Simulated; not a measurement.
# SiRu (Pm-3m): a series of runs

Aim: see how the results for SiRu move with the level of theory and the settings. Levels: LDA, PBEsol. Tasks: band structure.

All numbers are computed with an electronic-structure code; they aren't measurements. Logs are shortened: lines on timing, memory, paths and dates and some standing lists are left out, and cuts for length are marked.

## Step 1: The crystal as given

The structure is cubic, space group Pm-3m (No. 221). Conventional cell: a = 2.916 Å, b = 2.916 Å, c = 2.916 Å, α = 90.00°, β = 90.00°, γ = 90.00°. Ru (site symmetry m-3m) is surrounded by 8 Si at 2.53 Å. Around Si (site symmetry m-3m) lie 8 Ru at 2.53 Å.

The cell comes from a database or a generator and needn't be the stable form of this composition.

## Step 2: Band structure, LDA

Input file input.yaml:

```yaml
crystal:
  lattice:
    - [2.91612407, 0.0, 0.0]
    - [0.0, 2.91612407, 0.0]
    - [0.0, 0.0, 2.91612407]
  atoms:
    - { symbol: Ru, position: [0.0, 0.0, 0.0] }
    - { symbol: Si, position: [0.5, 0.5, 0.5] }
kpoints:
  mp_grid: { grid: [9, 9, 9] }
  band_path:
    path:
      - [0.0, 0.0, 0.0]
      - [0.0, 0.5, 0.0]
      - [0.5, 0.5, 0.0]
      - [0.0, 0.0, 0.0]
      - [0.5, 0.5, 0.5]
      - [0.0, 0.5, 0.0]
    npoints: 10
scf:
  occupations: { method: fermi_dirac, width: 0.05 }
hamiltonian:
  xc: lda
  pseudopotentials: { kind: all_electron, lapw: { basis_error: 0.001 } }
output:
  forces: true
  stress: true
  eigenvalues: true
```

Potentials or basis: all-electron LAPW, scalar-relativistic.

Run with:

```console
> dft run input.yaml --threads 1 --pin off --max-ram 3072MiB --backend cpu --events-out ev --progress --plain --runs-dir out
```

Output:

```text
Warning: RAYON_NUM_THREADS=1 ignored (pool sized by the plan → 1); use --threads N
LAPW: plane waves up to 8.100 Å⁻¹, error target 1.0e-3 eV per atom; small_component_spin mean_spin; Si in spheres of 1.128 Å, 12 of its electrons in bands, Dirac shells []; Ru in spheres of 1.398 Å, 26 of its electrons in bands, Dirac shells [] (how accurate: hamiltonian.pseudopotentials.lapw.basis_error, Limitations)
Engine: dft, aarch64-unknown-linux-gnu
Pseudopotentials: kind: all_electron
Pseudopotential: Ru, LAPW, valence charge 26, lapw/all_electron/scalar/gaussian/Ru, Koelling and Harmon's equation, gaussian nucleus
Pseudopotential: Si, LAPW, valence charge 12, lapw/all_electron/scalar/gaussian/Si, Koelling and Harmon's equation, gaussian nucleus
Functional definition: SPW92
  exchange = slater_x
  correlation = pw_c
Crystal: 2 atoms, lattice volume = 24.798 Å³
Basis set: ecut = 249.9430543972607 eV, 251 PW (Γ), exchange–correlation at level 2
Bands: 23, of which v1, the nominal top of the filled ones, is band 19 counted from 1 (18 counted from 0)
Symmetry: 48 space group operations
Space group: Pm-3m (ITA 221), of the structure as read, at distance tolerance 2.9e-5 Å
k-points: 35 of 729
Non-local potential: Ru, projectors of the file, none
Non-local potential: Si, projectors of the file, none
Initial density: superposition of atomic densities (chi_scale 0.1, normalization cell, long waves kept (reshape's long-wave potential 0.00 eV rms))
Initial wavefunctions: plane waves of lowest kinetic energy (no species holds an atomic orbital)
Functional: x = slater, c = lda
iter 1 solved again at ethr=8.10e-4 eV; its pass at ethr=1.00e-1 eV (dr2=3.08e-1 eV) is discarded
SCF iter   1: F=—  HF=-131042.171314 eV  |F-HF|=—  |Δ(HF+E_count)|=         —  Δρ=3.78e-2  dr2=3.09e-1  ethr=8.10e-4  ⟨swp⟩=2.4  Hψ=5324  notcnv=0
preconditioner: auto → none  [insulator: Δε(μ)=0.283 eV  Ē_g=9.032 eV  σ=0.050 eV  W_gap=0.61  n_scr=6 (ndim 8)  ℏωp=25.8 eV  f_vac=0.000  D(μ)=0.60/eV (n_scr^D=0)  ε∞_Penn≈9.2]
SCF iter   2: F=—  HF=-131042.203594 eV  |F-HF|=—  |Δ(HF+E_count)|=   3.23e-2  Δρ=5.22e-2  dr2=1.10e0  ethr=8.10e-4  ⟨swp⟩=3.0  Hψ=2676  notcnv=0
iter 3 solved again at ethr=5.09e-5 eV; its pass at ethr=8.10e-4 eV (dr2=1.93e-2 eV) is discarded
SCF iter   3: F=—  HF=-131041.526488 eV  |F-HF|=—  |Δ(HF+E_count)|=   6.77e-1  Δρ=9.99e-3  dr2=1.93e-2  ethr=5.09e-5  ⟨swp⟩=2.0  Hψ=3960  notcnv=0
SCF iter   4: F=—  HF=-131041.505829 eV  |F-HF|=—  |Δ(HF+E_count)|=         —  Δρ=1.12e-3  dr2=3.62e-4  ethr=5.07e-5  ⟨swp⟩=2.1  Hψ=2378  notcnv=0
the basis was enlarged: its passes take 695.1 KiB over the memory plan, 1 of 1 planned eigensolver slots
SCF iter   5: F=—  HF=-131041.505173 eV  |F-HF|=—  |Δ(HF+E_count)|=   6.56e-4  Δρ=4.19e-4  dr2=3.35e-5  ethr=9.52e-7  ⟨swp⟩=2.1  Hψ=2286  notcnv=0
SCF iter   6: F=—  HF=-131041.505131 eV  |F-HF|=—  |Δ(HF+E_count)|=   4.21e-5  Δρ=6.73e-5  dr2=8.11e-7  ethr=8.82e-8  ⟨swp⟩=2.0  Hψ=2281  notcnv=0
SCF iter   7: F=-131041.505131 eV  HF=-131041.505131 eV  |F-HF|=7.68e-9  |Δ(HF+E_count)|=   2.19e-7  Δρ=9.72e-6  dr2=1.38e-8  ethr=2.13e-9  ⟨swp⟩=2.1  Hψ=2285  notcnv=0
SCF 1 converged in 7 iterations: F = -131041.505131 eV  dr2 = 1.38e-8
NSCF: frozen V_eff on 51 k-points
SCF converged after 7 iterations
Free energy (F): -131041.505131 eV
Harris-Foulkes:  -131041.505131 eV  (|F-HF|=7.68e-9)
Internal energy: -131041.501946 eV  (E = F + TS)
E sigma→0 (E₀):  -131041.503538 eV
Entropy (-TS):   -0.003186 eV (-1.593 meV/atom)
Fermi energy:    21.643569 eV
--- Per-component energies (eV) ---
  E_band       = -3147.284649
  E_kinetic    = 135928.459439
  E_xc         = -4063.450981
  E_electrostatic = -262906.510403  (all electrons and nuclei)
  E_smearing   = -0.003186  (= −TS)
  E_closure    = 0.000000  (closes the sum)
  E_atoms      = -131023.434741  (free atoms, spherical and without spin; not in F)
  Σ components = -131041.505131   (vs F -131041.505131, Δ=0.00e0)
  Basis errors (estimates in eV, not in F): energy 2.9e-4 per atom: plane waves 2.5e-4 (1.3e-4 summed), levels above the bands 6.4e-60, relativity 3.2e-9, radial functions 3.9e-5, core shells 2.9e-7; eigenvalues (radial functions only) 1.9e-6; not estimated: angular momenta, meshes, grids; target (lapw.basis_error) 1.0e-3; muffin-tin radii Si 1.128 Å, Ru 1.398 Å
--- Forces (eV/Å), atoms counted from 1 ---
  atom   1  Ru    -0.00000000     0.00000000     0.00000000
  atom   2  Si     0.00000000    -0.00000000    -0.00000000
  max |Σ_I F_I| component: 2.04e-30 eV/Å
--- Stress (GPa, compression-positive) ---
       -6.137157      -0.000000       0.000000
       -0.000000      -6.137157      -0.000000
        0.000000      -0.000000      -6.137157
  P = ⅓ Tr σ = -6.1372 GPa (-61.372 kbar)
--- Band table (eV; the first three rows and the last of 35) ---
  k-point 0: bands = ["-248.1510", "-248.1510", "-248.1072", "-248.1072", "-248.1072", "-112.3301", "-69.1867", "-69.1867", "-69.1867", "-51.1590", "-21.1548", "-21.1548", "-21.1548", "8.4164", "16.4205", "16.4205", "20.6903", "20.6903", "20.6903", "24.2057", "24.2057", "24.2057", "31.0738"]
  k-point 1: bands = ["-248.1510", "-248.1510", "-248.1072", "-248.1072", "-248.1072", "-112.3300", "-69.1869", "-69.1867", "-69.1867", "-51.1563", "-21.1887", "-21.1518", "-21.1518", "8.6567", "16.4339", "16.5177", "20.2181", "20.2181", "20.7282", "23.4208", "24.8508", "24.8508", "30.4900"]
  k-point 2: bands = ["-248.1510", "-248.1510", "-248.1072", "-248.1072", "-248.1072", "-112.3300", "-69.1875", "-69.1867", "-69.1867", "-51.1495", "-21.2740", "-21.1443", "-21.1443", "9.3540", "16.1826", "16.7802", "19.3740", "19.3740", "20.8262", "22.3515", "26.2321", "26.2321", "29.2110"]
  k-point 34: bands = ["-248.1510", "-248.1510", "-248.1072", "-248.1072", "-248.1072", "-112.3297", "-69.1882", "-69.1882", "-69.1882", "-51.0940", "-21.3616", "-21.3607", "-21.3607", "14.1478", "14.6198", "14.6198", "18.9579", "21.7919", "21.7919", "23.2372", "24.7948", "24.7948", "28.3281"]
```

Wall time 7.6 s (1 thread of Arm Neoverse V2, shared host); peak memory 0.27 GiB.

Results:

| Quantity | Value |
| --- | --- |
| Free energy | -131041.5051 eV |
| Pressure | -6.1 GPa |
| Band gap along the path | none (metal or under the smearing width) |

Levels at the corners of the path, in eV from the Fermi level:
```
point  band 17  band 18  band 19  band 20  band 21  band 22
    Γ    -0.95    -0.95    -0.95     2.56     2.56     2.56
    X    -3.40    -3.40    -0.61     1.10     5.44     8.79
    M    -4.27    -2.54    -2.54     0.60     3.23     4.36
    Γ    -0.95    -0.95    -0.95     2.56     2.56     2.56
    R    -3.31     0.71     0.71     2.75     2.75     2.75
    X    -3.40    -3.40    -0.61     1.10     5.44     8.79
```

## Step 3: Band structure, PBEsol

input.yaml, as its differences from that of step 2:

```diff
@@ -22,3 +22,3 @@
 hamiltonian:
-  xc: lda
+  xc: pbesol
   pseudopotentials: { kind: all_electron, lapw: { basis_error: 0.001 } }
```

Potentials or basis: all-electron LAPW, scalar-relativistic.

Run with:

```console
> dft run input.yaml --threads 1 --pin off --max-ram 3072MiB --backend cpu --events-out ev --progress --plain --runs-dir out
```

Output:

```text
Warning: RAYON_NUM_THREADS=1 ignored (pool sized by the plan → 1); use --threads N
LAPW: plane waves up to 8.098 Å⁻¹, error target 1.0e-3 eV per atom; small_component_spin mean_spin; Si in spheres of 1.127 Å, 12 of its electrons in bands, Dirac shells []; Ru in spheres of 1.398 Å, 26 of its electrons in bands, Dirac shells [] (how accurate: hamiltonian.pseudopotentials.lapw.basis_error, Limitations)
[... 4 set-up lines as earlier in the session ...]
Functional definition: PBEsol
  exchange = pbesol_x
  correlation = pbesol_c
Crystal: 2 atoms, lattice volume = 24.798 Å³
Basis set: ecut = 249.86045146357998 eV, 251 PW (Γ), exchange–correlation at level 2
Bands: 23, of which v1, the nominal top of the filled ones, is band 19 counted from 1 (18 counted from 0)
[... 2 set-up lines as earlier in the session ...]
k-points: 35 of 729
[... 4 set-up lines as earlier in the session ...]
Functional: x = pbesol(κ = 0.804, μ = 0.12345679012345678), c = pbesol(β = 0.046)
iter 1 solved again at ethr=9.40e-4 eV; its pass at ethr=1.00e-1 eV (dr2=3.57e-1 eV) is discarded
SCF iter   1: F=—  HF=-131113.107752 eV  |F-HF|=—  |Δ(HF+E_count)|=         —  Δρ=3.99e-2  dr2=3.58e-1  ethr=9.40e-4  ⟨swp⟩=2.4  Hψ=5315  notcnv=0
preconditioner: auto → none  [insulator: Δε(μ)=0.297 eV  Ē_g=9.054 eV  σ=0.050 eV  W_gap=0.67  n_scr=6 (ndim 8)  ℏωp=25.8 eV  f_vac=0.000  D(μ)=0.62/eV (n_scr^D=0)  ε∞_Penn≈9.1]
SCF iter   2: F=—  HF=-131113.148686 eV  |F-HF|=—  |Δ(HF+E_count)|=   4.09e-2  Δρ=5.35e-2  dr2=1.15e0  ethr=9.40e-4  ⟨swp⟩=3.0  Hψ=2668  notcnv=0
iter 3 solved again at ethr=4.92e-5 eV; its pass at ethr=9.40e-4 eV (dr2=1.87e-2 eV) is discarded
SCF iter   3: F=—  HF=-131112.422913 eV  |F-HF|=—  |Δ(HF+E_count)|=   7.26e-1  Δρ=1.01e-2  dr2=1.86e-2  ethr=4.92e-5  ⟨swp⟩=2.0  Hψ=3966  notcnv=0
SCF iter   4: F=—  HF=-131112.404461 eV  |F-HF|=—  |Δ(HF+E_count)|=         —  Δρ=1.13e-3  dr2=3.96e-4  ethr=4.90e-5  ⟨swp⟩=2.1  Hψ=2377  notcnv=0
the basis was enlarged: its passes take 847.3 KiB over the memory plan, 1 of 1 planned eigensolver slots
SCF iter   5: F=—  HF=-131112.403707 eV  |F-HF|=—  |Δ(HF+E_count)|=   7.54e-4  Δρ=4.10e-4  dr2=3.27e-5  ethr=1.04e-6  ⟨swp⟩=2.1  Hψ=2283  notcnv=0
SCF iter   6: F=—  HF=-131112.403667 eV  |F-HF|=—  |Δ(HF+E_count)|=   4.00e-5  Δρ=6.59e-5  dr2=8.00e-7  ethr=8.59e-8  ⟨swp⟩=2.0  Hψ=2277  notcnv=0
SCF iter   7: F=-131112.403667 eV  HF=-131112.403667 eV  |F-HF|=1.28e-9  |Δ(HF+E_count)|=   2.69e-7  Δρ=8.79e-6  dr2=1.06e-8  ethr=2.11e-9  ⟨swp⟩=2.1  Hψ=2280  notcnv=0
SCF 1 converged in 7 iterations: F = -131112.403667 eV  dr2 = 1.06e-8
NSCF: frozen V_eff on 51 k-points
SCF converged after 7 iterations
Free energy (F): -131112.403667 eV
Harris-Foulkes:  -131112.403667 eV  (|F-HF|=1.28e-9)
Internal energy: -131112.400522 eV  (E = F + TS)
E sigma→0 (E₀):  -131112.402094 eV
Entropy (-TS):   -0.003145 eV (-1.572 meV/atom)
Fermi energy:    21.799843 eV
--- Per-component energies (eV) ---
  E_band       = -3141.595753
  E_kinetic    = 136035.187302
  E_xc         = -4135.610844
  E_electrostatic = -263011.976981  (all electrons and nuclei)
  E_smearing   = -0.003145  (= −TS)
  E_closure    = 0.000000  (closes the sum)
  E_atoms      = -131095.057009  (free atoms, spherical and without spin; not in F)
  Σ components = -131112.403667   (vs F -131112.403667, Δ=0.00e0)
  Basis errors (estimates in eV, not in F): energy 2.8e-4 per atom: plane waves 2.5e-4 (1.3e-4 summed), levels above the bands 6.3e-60, relativity 1.7e-8, radial functions 3.3e-5, core shells 2.8e-7; eigenvalues (radial functions only) 1.9e-6; not estimated: angular momenta, meshes, grids; target (lapw.basis_error) 1.0e-3; muffin-tin radii Si 1.127 Å, Ru 1.398 Å
--- Forces (eV/Å), atoms counted from 1 ---
  atom   1  Ru    -0.00000000     0.00000000    -0.00000000
  atom   2  Si     0.00000000    -0.00000000    -0.00000000
  max |Σ_I F_I| component: 1.18e-30 eV/Å
--- Stress (GPa, compression-positive) ---
       -1.441751       0.000000       0.000000
        0.000000      -1.441751      -0.000000
        0.000000      -0.000000      -1.441751
  P = ⅓ Tr σ = -1.4418 GPa (-14.418 kbar)
--- Band table (eV; the first three rows and the last of 35) ---
  k-point 0: bands = ["-247.8732", "-247.8732", "-247.8312", "-247.8312", "-247.8312", "-112.7071", "-68.9964", "-68.9964", "-68.9964", "-51.0898", "-21.0462", "-21.0462", "-21.0462", "8.5427", "16.5675", "16.5675", "20.8460", "20.8460", "20.8460", "24.3921", "24.3921", "24.3921", "31.1762"]
  k-point 1: bands = ["-247.8732", "-247.8732", "-247.8312", "-247.8312", "-247.8312", "-112.7071", "-68.9966", "-68.9963", "-68.9963", "-51.0871", "-21.0800", "-21.0432", "-21.0432", "8.7834", "16.5784", "16.6658", "20.3746", "20.3746", "20.8838", "23.6049", "25.0373", "25.0373", "30.5893"]
  k-point 2: bands = ["-247.8732", "-247.8732", "-247.8312", "-247.8312", "-247.8312", "-112.7071", "-68.9971", "-68.9963", "-68.9963", "-51.0803", "-21.1651", "-21.0357", "-21.0357", "9.4817", "16.3212", "16.9313", "19.5304", "19.5304", "20.9815", "22.5339", "26.4215", "26.4215", "29.3036"]
  k-point 34: bands = ["-247.8732", "-247.8732", "-247.8312", "-247.8312", "-247.8312", "-112.7067", "-68.9978", "-68.9978", "-68.9978", "-51.0251", "-21.2522", "-21.2513", "-21.2513", "14.2838", "14.7496", "14.7496", "19.1848", "21.9539", "21.9539", "23.3666", "24.9271", "24.9271", "28.4854"]
```

bands.tsv:

```text
[... 17 lines left out ...]
0.538659	-269.673089	-269.673089	-269.631045	-269.631045	-269.631045	-134.506896	-90.797096	-90.796135	-90.796135	-72.878163	-42.989668	-42.833353	-42.833353	-12.079009	-5.654318	-4.785602	-2.468097	-2.468097	-0.789186	0.603579	5.018032	5.018032	7.162662
[... 43 lines left out ...]
6.915365	-269.673089	-269.673089	-269.631045	-269.631045	-269.631045	-134.506825	-90.797995	-90.796108	-90.796105	-72.865631	-43.128717	-42.827008	-42.826500	-9.475512	-8.289049	-4.189737	-3.549246	-3.290271	-0.744457	1.106802	5.437320	8.100419	9.052243
7.067720	-269.673089	-269.673089	-269.631045	-269.631045	-269.631045	-134.506831	-90.798001	-90.796066	-90.796066	-72.866704	-43.130634	-42.820637	-42.820637	-9.479716	-8.398854	-4.248579	-3.398828	-3.398828	-0.615873	1.117165	5.363241	8.871956	8.871956
```

Wall time 7 s (1 thread of Arm Neoverse V2, shared host); peak memory 0.28 GiB.

What came out:

| Quantity | Value |
| --- | --- |
| Free energy | -131112.4037 eV |
| Pressure | -1.4 GPa |
| Band gap along the path | none (metal or under the smearing width) |

Levels at the corners of the path, in eV from the Fermi level:
```
point  band 17  band 18  band 19  band 20  band 21  band 22
    Γ    -0.95    -0.95    -0.95     2.59     2.59     2.59
    X    -3.40    -3.40    -0.62     1.12     5.36     8.87
    M    -4.31    -2.55    -2.55     0.62     3.28     4.38
    Γ    -0.95    -0.95    -0.95     2.59     2.59     2.59
    R    -3.23     0.72     0.72     2.72     2.72     2.72
    X    -3.40    -3.40    -0.62     1.12     5.36     8.87
```
